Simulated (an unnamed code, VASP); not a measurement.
This is a calculation of VO2 for VASP 6.6.1.

Contents of run.py:

```python
from ase.calculators.vasp import Vasp
from ase.dft.bandgap import bandgap
from ase.io import read

atoms = read('VO2.xyz')
atoms.set_initial_magnetic_moments([2.0, 0.0, 0.0])
calc = Vasp(
    directory='calc',
    xc='pbe',
    pp='PBE',
    setups='recommended',
    pp_version='54',
    prec='Accurate',
    encut=520,
    ediff=1e-06,
    ismear=0,
    sigma=0.1,
    lreal=False,
    lasph=True,
    nelm=100,
    algo='Fast',
    isif=2,
    lwave=False,
    lcharg=False,
    ispin=2,
    lorbit=11,
    lmaxmix=4,
    kpts=[10, 10, 6],
    gamma=True,
)
atoms.calc = calc

print('energy (eV):', atoms.get_potential_energy())
print('free energy (eV):', atoms.get_potential_energy(force_consistent=True))
print('forces (eV/A):')
print(atoms.get_forces())
print('stress (eV/A^3, Voigt):', atoms.get_stress())
print('Fermi level (eV):', calc.get_fermi_level())
print('moment (muB):', atoms.get_magnetic_moment())
print('site moments (muB):', atoms.get_magnetic_moments())
gap, top, bottom = bandgap(calc)
print('band gap (eV):', gap, 'from (spin, k, band)', top, 'to', bottom)
```

Contents of VO2.xyz:

```xyz
3
Lattice="2.5120750000 -1.5335970000 0.0000000000 2.5120750000 1.5335970000 0.0000000000 -1.5529080000 0.0000000000 4.8032290000" Properties=species:S:1:pos:R:3 pbc="T T T"
V      0.0000000000      0.0000000000      0.0000000000
O      0.0740250953      0.0000000000      3.8373957127
O      3.3972169047      0.0000000000      0.9658332873
```

Potentials or basis: VASP PAW PBE potentials, release 54 (V_sv, O).

Command:

```console
$ python run.py
```

Q: Set up the same calculation for the unnamed code. Potentials there: unnamed-code PAW.

A: As run (the cutoff follows the program's own potentials):

input.yaml

```yaml
crystal:
  lattice:
    - [2.512075, -1.533597, 0.0]
    - [2.512075, 1.533597, 0.0]
    - [-1.552908, 0.0, 4.803229]
  atoms:
    - { symbol: V, position: [0.0, 0.0, 0.0], spin: 2.0 }
    - { symbol: O, position: [0.261671, 0.261671, 0.79892] }
    - { symbol: O, position: [0.738329, 0.738329, 0.20108] }
hamiltonian:
  xc: pbe
  pseudopotentials: { kind: paw }
magnetization:
  spin_polarized: true
kpoints:
  mp_grid: { grid: [10, 10, 6] }
scf:
  occupations: { method: gaussian, width: 0.1 }
output:
  forces: true
  stress: true
  eigenvalues: true
```

Potentials or basis: unnamed-code PAW.

Run with:

```console
$ dft run input.yaml --threads 2 --pin off --max-ram 5632MiB --backend cpu --events-out ev --progress --plain --runs-dir out
```

Both were run:

|  | VASP | unnamed code | unnamed code less VASP |
| --- | --- | --- | --- |
| gap on the k mesh at the Fermi level (eV) | none | none | - |
| pressure (GPa) | -6.5 | -7.3 | -0.77 |
| largest component of the traceless stress (GPa) | 3.84 | 4.27 | +0.431 |
| rms of the force components (eV/Å) | 0.219 | 0.241 | +0.0218 |
| net moment per atom (μB) | 0.33 | 0.33 | 0.000 |
| size of the moment on the site where the two differ most (μB) | 1.04 | 0.82 | -0.215 |

Site moments also hang on the region over which each program counts them. Atom by atom the forces differ by 0.031 eV/Å (rms over components). A gap of «none» marks a metal or a gap that the smearing closes. The functional is the same, so the differences come from potentials, cutoffs and numerics.

Caveats: semilocal functionals often make such compounds metallic where correlation or magnetic order opens a gap, which also shifts bond lengths; the pressure holds a Pulay correction of +0.7 GPa for the finite cutoff (unnamed code). With open d or f shells a metallic result of PBE can be an artefact of self-interaction; +U or a hybrid may open a gap.

Time and hardware:

- unnamed code: 27 s of wall time on 2 threads of an Intel Xeon at 2.5 GHz (Skylake/Cascade Lake), started by `dft run input.yaml --threads 2 --pin off --max-ram 5632MiB --backend cpu --events-out ev --progress --plain --runs-dir out`.

Each run was timed once on a shared host, so it is rough. A time includes anything else that the run computed. The unnamed code was a development build. These times show the scale of the cost.
